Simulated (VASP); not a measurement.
Crystal: AlP.

```xyz
4
Lattice="3.8877 0.0000 0.0000 -1.9438 3.3668 0.0000 0.0000 0.0000 6.3807" Properties=species:S:1:pos:R:3 pbc="T T T"
Al    0.0000    2.2446    0.0003
Al    1.9438    1.1223    3.1906
P     0.0000    2.2446    2.3925
P     1.9438    1.1223    5.5829
```

Measurements of this composition are mostly on another form, of space group No. 216.

| Property | Result |
| --- | --- |
| Program | VASP 6.6.1 |
| Task | relaxation of cell and atoms |
| Functional | PBE |
| Dispersion | D3(BJ) |
| Potentials or basis | VASP PAW PBE potentials, release 64 (Al, P) |
| Cutoff | 600 eV |
| k mesh | 9 × 9 × 4 |
| Occupations | gaussian, width 0.02 eV |
| Spin | no spin polarisation |

At the start: pressure -2.6 GPa; volume 20.88 Å³/atom.

**Question.** Where does the relaxation end?

**Answer.** Over 7 steps the energy falls by 5.3 meV/atom and the volume is 20.24 Å³/atom (-3.0 %); space group P6_3mc (No. 186, to 0.05 Å).

Step by step:
```
step  energy change (eV)  largest force (eV/Å)  pressure (GPa)  volume (Å³)
   1              0.0000                0.0038           -2.61        83.52
   2             -0.0133                0.0132            1.72        79.47
   3             -0.0211                0.0095           -0.02        80.98
   4             -0.0211                0.0096            0.05        80.93
   5             -0.0211                0.0029           -0.02        80.99
   6             -0.0211                0.0031           -0.02        80.99
   7             -0.0211                0.0010           -0.01        80.98
```

Final structure:
```xyz
4
Lattice="3.8468 0.0000 0.0000 -1.9234 3.3315 0.0000 0.0000 0.0000 6.3188" Properties=species:S:1:pos:R:3 pbc="T T T"
Al    0.0000    2.2210    0.0011
Al    1.9234    1.1105    3.1605
P     0.0000    2.2210    2.3684
P     1.9234    1.1105    5.5278
```

The PBE+D3(BJ) cell relaxation behind this (4 atoms in its input) took 82 s of wall time on one MPI rank of Intel Xeon Platinum 8488C (Sapphire Rapids). Launch command: `mpirun -np 1 vasp_std > vasp.out`. The host was shared, so the time is rough.
